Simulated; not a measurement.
These are results of DFT PBE, scalar-relativistic, plane waves, PAW, and for the lanthanide a 4f-in-core norm-conserving potential, not measurements. All cells share a 630 eV cutoff and Γ-centred k meshes spaced at most about 0.3 Å⁻¹ (about 0.25 or finer for metals, 2π included). No spin polarisation.

These are static total energies at zero pressure.

Question: Order these relaxed structures of DyAg by energy, lowest first, with the energy over the lowest of them.
A.

```
Dy Ag
1.0
     3.62729    0.00000    0.00000
     0.00000    3.62729    0.00000
     0.00000    0.00000    3.62729
Dy Ag
1 1
Direct
  0.50000 0.50000 0.50000
  0.00000 0.00000 0.00000
```

B.

```
Dy Ag
1.0
     3.85205    0.00000    0.00000
    -1.92602    3.33597    0.00000
     0.00000    0.00000    4.09691
Dy Ag
1 1
Direct
  0.00000 0.00000 0.50000
  0.66667 0.33333 0.00000
```

C.

```
Dy Ag
1.0
     5.04347    0.00000    0.00000
    -2.52173    4.36777    0.00000
     0.00000    0.00000    8.94038
Dy Ag
4 4
Direct
  0.00000 0.00000 0.00000
  0.00000 0.00000 0.50000
  0.33333 0.66667 0.25000
  0.66667 0.33333 0.75000
  0.33333 0.66667 0.59035
  0.66667 0.33333 0.09035
  0.66667 0.33333 0.40965
  0.33333 0.66667 0.90965
```

Answer: A (0 meV/atom), C (73 meV/atom), B (213 meV/atom). Forms: A caesium chloride type, Pm-3m; C P6_3/mmc; B tungsten carbide type, P-6m2. Counting all near atoms (those within 1.25 times the shortest distance at each site; a plus sign parts nearer from farther groups; a slash parts the counts of unlike sites): A has Dy 8+6, Ag 8+6; C has Dy 6+6/8+6, Ag 11; B has Dy 6, Ag 6. Origin: A, reached from a cell as deposited in COD, among other starts; B and C, invented.

Cells relaxed within their symmetry can be saddle points. Some structure types and database cells were kept out of the candidates from the start, so a known form may be missing.

The lanthanide is trivalent by construction, without f bands, f moments or other valences.
